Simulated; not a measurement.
# What strain does to AlOCl (Pmmn)

A 6-atom cell of AlOCl started from a crystallographic database, relaxed with r2SCAN+rVV10 in a plane-wave code. The symmetry is Pmmn (No. 59, orthorhombic); a = 3.143 Å, b = 3.611 Å, c = 7.784 Å in the conventional setting, 14.72 Å³ an atom. Al has 4 O at 1.86–1.98 Å and 2 Cl at 2.29 Å; Cl has 2 Al at 2.29 Å; O has 4 Al at 1.86–1.98 Å.

The axes x, y and z are those of this cell:
```xyz
6
Lattice="3.1426 0.0000 0.0000 0.0000 3.6108 0.0000 0.0000 0.0000 7.7841" Properties=species:S:1:pos:R:3 pbc="T T T"
Al    0.0000    1.8054    0.8220
Al    1.5713    0.0000    6.9620
Cl    1.5713    1.8054    2.4942
Cl    0.0000    0.0000    5.2898
O     1.5713    1.8054    7.3980
O     0.0000    0.0000    0.3860
```

Unstrained: The PBE gap is indirect, 5.860 eV (k = (0.422, 0, -1/2) to Γ), below the direct gap of 6.106 eV at Γ. r2SCAN gives an indirect gap of 6.702 eV, from k = (0.422, 0, -1/2) to Γ; the least direct gap is 6.960 eV at Γ. HSE06 gives an indirect gap of 7.415 eV, from k = (0.422, 0, -1/2) to Γ; the least direct gap is 7.607 eV at Γ. Meshes: PBE 8×8×4, r2SCAN 8×8×4, HSE06 6×4×2. Strains are changes of length per length, and xy shears are angles. After each strain the atoms were relaxed again with r2SCAN+rVV10 within the symmetry that the strain leaves, so tilts or polar shifts that break it weren't tested; points keep the names that they have in the unstrained zone. The values are computed, spin-unpolarised, and not measurements.

Changes of the least gap in eV (an overlap counts as a negative gap):

| strain | volume change (%) | space group | PBE | r2SCAN | HSE06 |
| --- | --- | --- | --- | --- | --- |
| epitaxial +5.45 % in the xy plane, free normal strain -3.17 % | +7.7 | Pmmn | -0.910 | -0.924 | -0.916 |
| uniaxial +5.19 % along z | +5.2 | Pmmn | -0.071 | -0.084 | -0.089 |
| xy shear, engineering strain (angle) +1.69 % | 0.0 | P2/c | -0.005 | -0.004 | -0.005 |

Epitaxial +5.45 % in the xy plane, free normal strain -3.17 %. HSE06: the gap goes from 7.415 to 6.499 eV (-0.916 eV); it turns from indirect ((0.422, 0, -1/2) → Γ) to direct (Γ). Stress change with PBE, compression positive: xx -13.55, yy -12.96, zz -0.60 GPa.

Uniaxial +5.19 % along z, other directions held. HSE06: the gap goes from 7.415 to 7.326 eV (-0.089 eV); the edges go from (0.422, 0, -1/2) → Γ to (0.448, 0, -1/2) → Γ. Stress change with PBE, compression positive: xx -0.51, yy -0.64, zz -1.33 GPa.

Xy shear, engineering strain (angle) +1.69 %. HSE06: the gap goes from 7.415 to 7.410 eV (-0.005 eV). Stress change with PBE, compression positive: xx 0.00, yy +0.01, zz +0.03, xy -1.64 GPa.

Where an edge lies off the special points, it is a point of the mesh or the k point where a search put PBE's edge or least direct gap, reused for the other functionals, whose own edges may lie a little apart.

Coordinates of k points refer to the reciprocal vectors of the primitive cell of the runs.

The meshes of the hybrids are coarse, so their gaps aren't converged to the digits shown.

Wall time of the runs with 6 atoms in the input: PBE single point (4 runs), 5.1 to 6.6 s each; r2SCAN single point (4 runs), 12 to 17 s each; HSE06 single point (4 runs), 62 to 69 s each. They ran on 4 threads of Arm Neoverse N1. Launch command: `dft run input.yaml --threads 4 --pin off --max-ram 4608MiB --backend cpu --events-out ev --progress --plain --runs-dir out`. This isn't a like-for-like benchmark. The hosts were shared, and the program was a development build.
